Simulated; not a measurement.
# 128-atom supercell of zincblende GaAs

Wanted: energy, pressure and frontier levels of the defect-free cell (PBEsol, HSE06 and r²SCAN).

Program: an electronic-structure code, PAW, plane waves. These are calculated values, not measurements.

**1. The system as built**

128 atoms (64 Ga, 64 As); a = 16.009 Å, b = 16.009 Å, c = 16.009 Å, α = 60.00°, β = 60.00°, γ = 60.00°.

Steps to follow: (2) PBEsol cell relaxation at the single k point (½, ½, ½), on 1 × data-centre GPU with 8 threads; (3) HSE06 single point at the Γ point alone, on 1 × data-centre GPU with 8 threads; (4) r²SCAN single point at the Γ point alone, on 1 × data-centre GPU with 8 threads.

**2. PBEsol relaxation of the cell and the positions**

The input, in.yaml:

```yaml
crystal:
  lattice:
    - [0.000000, 11.320000, 11.320000]
    - [11.320000, 0.000000, 11.320000]
    - [11.320000, 11.320000, 0.000000]
  atoms:
    - { symbol: Ga, position: [0.000000, 0.000000, 0.000000] }
    - { symbol: Ga, position: [0.500000, 0.000000, 0.000000] }
    - { symbol: Ga, position: [0.000000, 0.500000, 0.000000] }
    - { symbol: Ga, position: [0.000000, 0.000000, 0.500000] }
    - { symbol: Ga, position: [0.250000, 0.250000, 0.250000] }
    - { symbol: Ga, position: [0.500000, 0.500000, 0.000000] }
    - { symbol: Ga, position: [0.500000, 0.000000, 0.500000] }
    - { symbol: Ga, position: [0.750000, 0.250000, 0.250000] }
    - { symbol: Ga, position: [0.000000, 0.500000, 0.500000] }
    - { symbol: Ga, position: [0.250000, 0.750000, 0.250000] }
    - { symbol: Ga, position: [0.250000, 0.250000, 0.750000] }
    - { symbol: Ga, position: [0.500000, 0.500000, 0.500000] }
    - { symbol: Ga, position: [0.750000, 0.750000, 0.250000] }
    - { symbol: Ga, position: [0.750000, 0.250000, 0.750000] }
    - { symbol: Ga, position: [0.250000, 0.750000, 0.750000] }
    - { symbol: Ga, position: [0.750000, 0.750000, 0.750000] }
    - { symbol: Ga, position: [0.000000, 0.000000, 0.250000] }
    - { symbol: Ga, position: [0.250000, 0.250000, 0.000000] }
    - { symbol: Ga, position: [0.500000, 0.000000, 0.250000] }
    - { symbol: Ga, position: [0.750000, 0.250000, 0.000000] }
    - { symbol: Ga, position: [0.000000, 0.500000, 0.250000] }
    - { symbol: Ga, position: [0.250000, 0.750000, 0.000000] }
    - { symbol: Ga, position: [0.000000, 0.000000, 0.750000] }
    - { symbol: Ga, position: [0.250000, 0.250000, 0.500000] }
    - { symbol: Ga, position: [0.500000, 0.500000, 0.250000] }
    - { symbol: Ga, position: [0.750000, 0.750000, 0.000000] }
    - { symbol: Ga, position: [0.500000, 0.000000, 0.750000] }
    - { symbol: Ga, position: [0.750000, 0.250000, 0.500000] }
    - { symbol: Ga, position: [0.000000, 0.500000, 0.750000] }
    - { symbol: Ga, position: [0.250000, 0.750000, 0.500000] }
    - { symbol: Ga, position: [0.500000, 0.500000, 0.750000] }
    - { symbol: Ga, position: [0.750000, 0.750000, 0.500000] }
    - { symbol: Ga, position: [0.000000, 0.250000, 0.000000] }
    - { symbol: Ga, position: [0.250000, 0.000000, 0.250000] }
    - { symbol: Ga, position: [0.500000, 0.250000, 0.000000] }
    - { symbol: Ga, position: [0.750000, 0.000000, 0.250000] }
    - { symbol: Ga, position: [0.000000, 0.750000, 0.000000] }
    - { symbol: Ga, position: [0.000000, 0.250000, 0.500000] }
    - { symbol: Ga, position: [0.250000, 0.500000, 0.250000] }
    - { symbol: Ga, position: [0.500000, 0.750000, 0.000000] }
    - { symbol: Ga, position: [0.250000, 0.000000, 0.750000] }
    - { symbol: Ga, position: [0.500000, 0.250000, 0.500000] }
    - { symbol: Ga, position: [0.750000, 0.500000, 0.250000] }
    - { symbol: Ga, position: [0.750000, 0.000000, 0.750000] }
    - { symbol: Ga, position: [0.000000, 0.750000, 0.500000] }
    - { symbol: Ga, position: [0.250000, 0.500000, 0.750000] }
    - { symbol: Ga, position: [0.500000, 0.750000, 0.500000] }
    - { symbol: Ga, position: [0.750000, 0.500000, 0.750000] }
    - { symbol: Ga, position: [0.250000, 0.000000, 0.000000] }
    - { symbol: Ga, position: [0.750000, 0.000000, 0.000000] }
    - { symbol: Ga, position: [0.000000, 0.250000, 0.250000] }
    - { symbol: Ga, position: [0.250000, 0.500000, 0.000000] }
    - { symbol: Ga, position: [0.250000, 0.000000, 0.500000] }
    - { symbol: Ga, position: [0.500000, 0.250000, 0.250000] }
    - { symbol: Ga, position: [0.750000, 0.500000, 0.000000] }
    - { symbol: Ga, position: [0.750000, 0.000000, 0.500000] }
    - { symbol: Ga, position: [0.000000, 0.750000, 0.250000] }
    - { symbol: Ga, position: [0.000000, 0.250000, 0.750000] }
    - { symbol: Ga, position: [0.250000, 0.500000, 0.500000] }
    - { symbol: Ga, position: [0.500000, 0.750000, 0.250000] }
    - { symbol: Ga, position: [0.500000, 0.250000, 0.750000] }
    - { symbol: Ga, position: [0.750000, 0.500000, 0.500000] }
    - { symbol: Ga, position: [0.000000, 0.750000, 0.750000] }
    - { symbol: Ga, position: [0.500000, 0.750000, 0.750000] }
    - { symbol: As, position: [0.062500, 0.062500, 0.062500] }
    - { symbol: As, position: [0.562500, 0.062500, 0.062500] }
    - { symbol: As, position: [0.062500, 0.562500, 0.062500] }
    - { symbol: As, position: [0.062500, 0.062500, 0.562500] }
    - { symbol: As, position: [0.312500, 0.312500, 0.312500] }
    - { symbol: As, position: [0.562500, 0.562500, 0.062500] }
    - { symbol: As, position: [0.562500, 0.062500, 0.562500] }
    - { symbol: As, position: [0.812500, 0.312500, 0.312500] }
    - { symbol: As, position: [0.062500, 0.562500, 0.562500] }
    - { symbol: As, position: [0.312500, 0.812500, 0.312500] }
    - { symbol: As, position: [0.312500, 0.312500, 0.812500] }
    - { symbol: As, position: [0.562500, 0.562500, 0.562500] }
    - { symbol: As, position: [0.812500, 0.812500, 0.312500] }
    - { symbol: As, position: [0.812500, 0.312500, 0.812500] }
    - { symbol: As, position: [0.312500, 0.812500, 0.812500] }
    - { symbol: As, position: [0.812500, 0.812500, 0.812500] }
    - { symbol: As, position: [0.062500, 0.062500, 0.312500] }
    - { symbol: As, position: [0.312500, 0.312500, 0.062500] }
    - { symbol: As, position: [0.562500, 0.062500, 0.312500] }
    - { symbol: As, position: [0.812500, 0.312500, 0.062500] }
    - { symbol: As, position: [0.062500, 0.562500, 0.312500] }
    - { symbol: As, position: [0.312500, 0.812500, 0.062500] }
    - { symbol: As, position: [0.062500, 0.062500, 0.812500] }
    - { symbol: As, position: [0.312500, 0.312500, 0.562500] }
    - { symbol: As, position: [0.562500, 0.562500, 0.312500] }
    - { symbol: As, position: [0.812500, 0.812500, 0.062500] }
    - { symbol: As, position: [0.562500, 0.062500, 0.812500] }
    - { symbol: As, position: [0.812500, 0.312500, 0.562500] }
    - { symbol: As, position: [0.062500, 0.562500, 0.812500] }
    - { symbol: As, position: [0.312500, 0.812500, 0.562500] }
    - { symbol: As, position: [0.562500, 0.562500, 0.812500] }
    - { symbol: As, position: [0.812500, 0.812500, 0.562500] }
    - { symbol: As, position: [0.062500, 0.312500, 0.062500] }
    - { symbol: As, position: [0.312500, 0.062500, 0.312500] }
    - { symbol: As, position: [0.562500, 0.312500, 0.062500] }
    - { symbol: As, position: [0.812500, 0.062500, 0.312500] }
    - { symbol: As, position: [0.062500, 0.812500, 0.062500] }
    - { symbol: As, position: [0.062500, 0.312500, 0.562500] }
    - { symbol: As, position: [0.312500, 0.562500, 0.312500] }
    - { symbol: As, position: [0.562500, 0.812500, 0.062500] }
    - { symbol: As, position: [0.312500, 0.062500, 0.812500] }
    - { symbol: As, position: [0.562500, 0.312500, 0.562500] }
    - { symbol: As, position: [0.812500, 0.562500, 0.312500] }
    - { symbol: As, position: [0.812500, 0.062500, 0.812500] }
    - { symbol: As, position: [0.062500, 0.812500, 0.562500] }
    - { symbol: As, position: [0.312500, 0.562500, 0.812500] }
    - { symbol: As, position: [0.562500, 0.812500, 0.562500] }
    - { symbol: As, position: [0.812500, 0.562500, 0.812500] }
    - { symbol: As, position: [0.312500, 0.062500, 0.062500] }
    - { symbol: As, position: [0.812500, 0.062500, 0.062500] }
    - { symbol: As, position: [0.062500, 0.312500, 0.312500] }
    - { symbol: As, position: [0.312500, 0.562500, 0.062500] }
    - { symbol: As, position: [0.312500, 0.062500, 0.562500] }
    - { symbol: As, position: [0.562500, 0.312500, 0.312500] }
    - { symbol: As, position: [0.812500, 0.562500, 0.062500] }
    - { symbol: As, position: [0.812500, 0.062500, 0.562500] }
    - { symbol: As, position: [0.062500, 0.812500, 0.312500] }
    - { symbol: As, position: [0.062500, 0.312500, 0.812500] }
    - { symbol: As, position: [0.312500, 0.562500, 0.562500] }
    - { symbol: As, position: [0.562500, 0.812500, 0.312500] }
    - { symbol: As, position: [0.562500, 0.312500, 0.812500] }
    - { symbol: As, position: [0.812500, 0.562500, 0.562500] }
    - { symbol: As, position: [0.062500, 0.812500, 0.812500] }
    - { symbol: As, position: [0.562500, 0.812500, 0.812500] }
kpoints:
  mp_grid: { grid: [1, 1, 1], shift: [0.5, 0.5, 0.5] }
hamiltonian:
  xc: pbesol
scf:
  occupations: { method: fermi_dirac, width: 0.01 }
relax:
  f_tol: 0.03
  max_steps: 80
  escape_saddle: false
  adjacent_minimum: "off"
  cell: { fix: [shape] }
output:
  forces: true
  eigenvalues: true
  populations: true
```

After this run come: Single point with HSE06; r²SCAN single point.

Q: Predict the outcome of this session. Wanted: for each run, top filled to lowest empty; energy; pressure.

As calculated:

| level | time | k points | top filled to lowest empty (eV) | energy (eV/atom) | pressure (GPa) |
| --- | --- | --- | --- | --- | --- |
| PBEsol, relaxation | 9 s (GPU) | (½, ½, ½) | 1.26 | -4278.4279 | -0.04 |
| HSE06 | 6.4 min (GPU) | Γ | 1.45 | -4320.7254 | - |
| r²SCAN | 22 s (GPU) | Γ | 0.98 | -4327.7982 | - |

| quantity | value |
| --- | --- |
| relaxation | 2 recorded steps, 0.00 eV gained |
| largest shift | 0.00 Å |
| relaxed cell | a = 16.009 Å, b = 16.009 Å, c = 16.009 Å, α = 60.00°, β = 60.00°, γ = 60.00° |

**In words.** The atoms kept their fractional positions, and energy and volume hardly changed. At the same k points, r²SCAN gives a spacing 0.46 eV smaller than the 1.45 eV of HSE06. The relaxation ran on other k points, so part of any difference from the later rows can come from the mesh. Against the measured gap of Ga64As64, 1.418 eV (direct; 300 K; “Evidence of valence band perturbations in GaAsN/GaAs(001): A combined variable-angle spectroscopic ellipsometry and modulated photoreflectance investigation”, 2008, arxiv:0805.2212), the HSE06 1.45 eV is off by +1.9 %. 3 values of this kind are on record (1.412 to 1.51 eV); this one was drawn at random among those near their median, those with a stated uncertainty first. Other levels miss it by -31 % (r²SCAN). The calculated gaps hold no lattice vibrations or excitons. The price of HSE06 is about 17 times the time of r²SCAN here. No spin–orbit coupling is included; with elements this heavy it would shift the edges. With one k point the spacing samples only the states that fold onto it, so it can exceed the gap over the zone.

**Sources of the measured values.**

From “Evidence of valence band perturbations in GaAsN/GaAs(001): A combined variable-angle spectroscopic ellipsometry and modulated photoreflectance investigation”, 2008, arxiv:0805.2212, for a bulk crystal of Ga64As64 at 300 K: band gap 1.418 ± 0.005 eV (direct).
